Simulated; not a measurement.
# W2N3: the cost of one run

Method: DFT PBE+D3(BJ), scalar-relativistic, plane waves, PAW.

2 further runs of the same task are left out: 1 that didn't finish, 1 set aside as unsound or not needed. Runs told in other sessions of the task aren't counted.

### Step 1. Starting point

It takes space group P6_3/mmc (No. 194, hexagonal). The conventional cell has a = 2.895 Å, b = 2.895 Å, c = 15.305 Å, α = 90.00°, β = 90.00°, γ = 120.00°. W (site symmetry 3m) is surrounded by 6 N at 2.01 to 2.22 Å. N (site symmetry 3m) is surrounded by 3 W at 2.01 Å. N (site symmetry -6m2) has 6 W at 2.22 Å in its first shell of neighbours.

As a file:

```xyz
10
Lattice="2.8947 0.0000 0.0000 -1.4473 2.5069 0.0000 0.0000 0.0000 15.3046" Properties=species:S:1:pos:R:3 pbc="T T T"
W     1.4473    0.8356    2.3668
W     0.0000    1.6713   12.9378
W     0.0000    1.6713   10.0191
W     1.4473    0.8356    5.2855
N     1.4473    0.8356   14.0530
N     0.0000    1.6713    1.2516
N     0.0000    1.6713    6.4007
N     1.4473    0.8356    8.9038
N     1.4473    0.8356   11.4784
N     0.0000    1.6713    3.8261
```

It goes back to an entry of the Materials Project, which need not be the stable form.

This cell was relaxed beforehand with the same method: volume 11.11 Å³/atom, gap on the mesh none (metal).

### Step 2. The reference cell

The reference gives a free energy of -43847.6590 eV, pressure -0.02 GPa, largest force 0.014 eV/Å and gap on the mesh none (metal). It was computed beforehand with the settings of the runs below.

### Step 3. Setting up a sublattice displacement scan

Every W atom is moved by x along the Cartesian unit vector (1.000, 0.000, 0.000); the cell and all other atoms stay fixed. Forces below are components along that vector, summed over the moved atoms.

### Step 4. Point x = -0.100 Å

input.yaml

```yaml
crystal:
  lattice:
    - [2.8946962204, 0.0, 0.0]
    - [-1.4473481102, 2.5068804631, 0.0]
    - [0.0, 0.0, 15.3045661631]
  atoms:
    - { symbol: W, position: [0.6321207273, 0.3333333333, 0.1546446991] }
    - { symbol: W, position: [0.298787394, 0.6666666667, 0.8453553009] }
    - { symbol: W, position: [0.298787394, 0.6666666667, 0.6546446991] }
    - { symbol: W, position: [0.6321207273, 0.3333333333, 0.3453553009] }
    - { symbol: "N", position: [0.6666666667, 0.3333333333, 0.9182231565] }
    - { symbol: "N", position: [0.3333333333, 0.6666666667, 0.0817768435] }
    - { symbol: "N", position: [0.3333333333, 0.6666666667, 0.4182231565] }
    - { symbol: "N", position: [0.6666666667, 0.3333333333, 0.5817768435] }
    - { symbol: "N", position: [0.6666666667, 0.3333333333, 0.75] }
    - { symbol: "N", position: [0.3333333333, 0.6666666667, 0.25] }
basis:
  ecutwfc: 420
kpoints:
  mp_grid: { grid: [18, 18, 4] }
hamiltonian:
  xc: pbe
  dispersion: d3bj
scf:
  occupations: { method: gaussian, width: 0.15 }
output:
  forces: true
  stress: true
  eigenvalues: true
```

Launch:

```bash
dft run input.yaml --threads 2 --pin off --max-ram 5120MiB --backend cpu --events-out ev --progress --plain --runs-dir out
```

Q: Estimate wall time and peak memory on 2 threads of Arm Neoverse V1, shared host.

About 80 s, with a peak of 1.2 GiB.
